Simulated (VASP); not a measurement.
Crystal: TiGeSb.

```xyz
6
Lattice="3.7022 0.0000 0.0000 0.0000 3.7022 0.0000 0.0000 0.0000 8.2137" Properties=species:S:1:pos:R:3 pbc="T T T"
Sb    0.0000    1.8511    3.1577
Sb    1.8511    0.0000    5.0560
Ge    1.8511    1.8511    0.0000
Ge    0.0000    0.0000    0.0000
Ti    0.0000    1.8511    6.1705
Ti    1.8511    0.0000    2.0432
```

```yaml
Program: VASP 6.6.1
Task: single point
Functional: PBE
Potentials_or_basis: VASP PAW PBE potentials, release 64 (Sb, Ge_d, Ti_sv)
Cutoff: 520 eV
k_mesh: 7 × 7 × 4
Occupations: fermi-dirac, width 0.05 eV
Spin: no spin polarisation
```

On this cell: pressure 1.9 GPa; largest force 0.104 eV/Å; band gap on the k mesh none (metal or under the smearing width).

The same run follows on a disturbed copy (atoms moved at random, drawn with an rms of 0.05 Å):

```
Sb Ge Ti
1.0
     3.70220    0.00000    0.00000
     0.00000    3.70220    0.00000
     0.00000    0.00000    8.21370
Sb Ge Ti
2 2 2
Direct
  0.00467 0.50844 0.38558
  0.48916 0.99779 0.61420
  0.50059 0.50434 0.00102
  0.01341 0.99554 0.00059
  0.99709 0.51625 0.74982
  0.50253 0.00073 0.24962
```

Problem. What does the disturbed cell give?

Solution. The energy (extrapolated to zero smearing) moves by +7.2 meV/atom; pressure 2.1 GPa; largest force 0.616 eV/Å; band gap on the k mesh none (metal or under the smearing width).

Forces in eV/Å, atoms in the order of the input:
```
Sb  -0.121 -0.153 -0.176
Sb   0.252  0.392  0.164
Ge   0.223 -0.140 -0.065
Ge  -0.339  0.273 -0.037
Ti  -0.039 -0.547  0.279
Ti   0.025  0.176 -0.165
```

Stress tensor (GPa, compression positive):
```
 2.19  0.01 -0.07
 0.01  2.17 -0.35
-0.07 -0.35  1.94
```

Of two timed runs behind this (PBE single point; inputs of 6 atoms), the shorter took 1.8 min of wall time and the longer 6.1 min, on one MPI rank of Intel Xeon Platinum 8488C (Sapphire Rapids). Launch command: `mpirun -np 1 vasp_std > vasp.out`. The hosts were shared with other jobs.
